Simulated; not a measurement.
Calculated gradients around a point defect for BaTiO3 with Mg replacing Ba

Defect: Mg replacing Ba, neutral cell, 40 atoms; a supercell of BaTiO3 (cubic perovskite type, Pm-3m) built from a refined structure from the COD, with the ions relaxed around the defect (PBE).

Space group Pm-3m (No. 221); a = 8.0120 Å.

```csv
site,Wyckoff,site symmetry,x,y,z
Mg,1a,m-3m,0.0000,0.0000,0.0000
Ba2,3d,4/mm.m,0.0000,0.0000,0.5000
Ba4,3c,4/mm.m,0.0000,0.5000,0.5000
Ba8,1b,m-3m,0.5000,0.5000,0.5000
Ti,8g,.3m,0.7526,0.7526,0.7526
O17,12i,m.m2,0.0000,0.7554,0.7554
O21,12j,m.m2,0.5000,0.7520,0.7520
```

One atom of each set is listed.

Level of theory: DFT, PBE, plane waves and PAW, scalar-relativistic, 420 eV cutoff, Γ-centred 3×3×3 k-points, Fermi–Dirac smearing 0.01 eV.

C_Q = eQV_zz/h, which is 24.18 MHz for Q = 1 b and V_zz = 10²¹ V/m²; η = (V_xx − V_yy)/V_zz.

Moments used: Q(25Mg) = 199.4 mb; Q(17O) = -25.58 mb; Q(47Ti) = 302.0 mb; Q(137Ba) = 236.0 mb.

The last gradient column comes from a run on the pure host: its own cell of 5 atoms at the same lattice, PBE, 8×8×8 k-points, ions relaxed with PBE. Small differences can come from the two k-meshes.

Problem. What gradients do the nuclei at and around the defect feel?

Solution. The run is not spin-polarised.

| site | atoms alike | distance (Å) | V_zz (10²¹ V/m²) | η | C_Q (MHz) | V_zz (η) in the pure host |
| --- | --- | --- | --- | --- | --- | --- |
| Mg | 1 | 0.00 | 0.00 | – | 0 | Ba 0.00 |
| O17 | 12 | 2.77 | 2.03 | 0.80 | -1.25 | 2.60 (0.00) |
| Ti | 8 | 3.43 | -0.28 | 0.00 | -2.05 | 0.00 |
| Ba2 | 3 | 4.01 | -1.20 | 0.00 | -6.87 | 0.00 |
| O21 | 12 | 4.89 | 2.63 | 0.01 | -1.63 | 2.60 (0.00) |
| Ba4 | 3 | 5.67 | -2.50 | 0.00 | -14.3 | 0.00 |
| Ba8 | 1 | 6.94 | 0.00 | – | 0 | 0.00 |

Against the pure host, among the host's own atoms, the gradient tensor moves most on Ba4 at 5.67 Å, by 2.50 along its most changed direction (V_zz from 0.00 to -2.50); on Ba8, the farthest listed (6.94 Å), it moves by 0.00.

The impurity has 12 O at 2.77 Å.

The defect repeats with the cell of 40 atoms, so it feels its images. Ba2, O21, Ba4 and Ba8 lie about as near to a second image as to the first, so V_zz and η there (zeros too) aren't those beside a lone defect. The relaxation keeps the site symmetry m-3m of the start, so the impurity can't leave its site; a start off the site could end lower. This high-symmetry form of BaTiO3 is unstable when cold, to polar off-centring of Ti. The symmetry of the cell holds that distortion back, wholly or in part, and it would change the field gradients, the more the larger the distortion. Without spin–orbit coupling (the program notes it for Ba) the gradients can shift by some per cent, and by up to a factor of two, as the program warns.

Of two timed runs behind this (inputs of 5 to 40 atoms), the shorter took 13 s of wall time and the longer 2.7 min, on one thread of Arm Neoverse N1 or Arm Neoverse V2. Launch command: `dft run input.yaml --threads 1 --pin off --max-ram 3072MiB --backend cpu --events-out ev --progress --plain --runs-dir out`. The machines were shared, so the times are rough. The program was a development build.
